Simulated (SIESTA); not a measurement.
**BaMg in SIESTA: the effect of dispersion**

BaMg, a slab with vacuum:

```
Ba Mg
1.0
     4.39433    0.00000    0.00000
     0.00000    6.19973    0.00000
     0.00000    0.00000   21.19645
Ba Mg
3 3
Direct
  0.00000 0.24439 0.35383
  0.00000 0.75561 0.50000
  0.00000 0.24439 0.64617
  0.50000 0.74114 0.35383
  0.50000 0.25886 0.50000
  0.50000 0.74114 0.64617
```

Alike in all runs:

```yaml
Program: SIESTA 5.4.2
Task: single point
Functional: PBE
Potentials_or_basis: PseudoDojo 0.4 standard (PBE files)
Basis: DZP (energy shift 0.003 Ry; two zetas on semicore shells; d shell added on Ba)
Grid_cutoff: 800 Ry
Energy_shift: 0.003 Ry
k_mesh: 6 × 5 × 1
Occupations: fermi-dirac, width 0.05 eV
Spin: no spin polarisation
```

| dispersion | largest force (eV/Å) |
| --- | --- |
| none | 0.17 |
| D3 | 0.19 |
| D3(BJ) | ? |
| D4 | 0.19 |

Q: What does the run with dispersion D3(BJ) give?

A: Largest force 0.21 eV/Å.

Time and hardware: 4 timed runs behind this (inputs of 6 atoms) took 1.9 min of wall time each, on one thread of Arm Neoverse V2. For example: PBE single point, 1.9 min; PBE+D4 single point, 1.9 min. This isn't a like-for-like benchmark. The hosts were shared with other jobs, which can slow a run.
